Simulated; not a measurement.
## Yb: all-electron results

```yaml
crystal:
  lattice:
    - [3.85287, 0.00000, 0.00000]
    - [-1.92644, 3.33669, 0.00000]
    - [0.00000, 0.00000, 6.37705]
  atoms:
    - { symbol: Yb, position: [0.66667, 0.33333, 0.75000] }
    - { symbol: Yb, position: [0.33333, 0.66667, 0.25000] }
```

Atom numbers follow the list: Yb1, Yb2.

Structure from Materials Project entry mp-141 (possibly hypothetical), not relaxed further.

Semilocal functionals without a Hubbard term describe localised f shells poorly; where the shell is localised, the real material differs.

No spin–orbit coupling, which matters for the heavy atoms here.

All numbers below come from an electronic-structure code, DFT, r2SCAN, all-electron LAPW, scalar-relativistic.

Sampling and basis: a Γ-centred 12×12×7 k mesh, Fermi–Dirac smearing of 0.03 eV, basis error target 1 meV/atom, no spin polarisation.

```json
{
  "Pressure at this cell": "-2.27 GPa",
  "Band gap": "none at this level of theory (metallic, semimetallic, or a small gap that the functional closes)",
  "Stress xx, yy, zz (compression positive)": "-2.24, -2.24, -2.31 GPa",
  "Density of states at the Fermi level (0.2 eV bin)": "1.73 states/eV per cell",
  "Volume per atom": "40.99 Å³"
}
```

The run behind this (2 atoms in its input) took 62 s (wall time) on one thread (processor not recorded). The program was a development build.
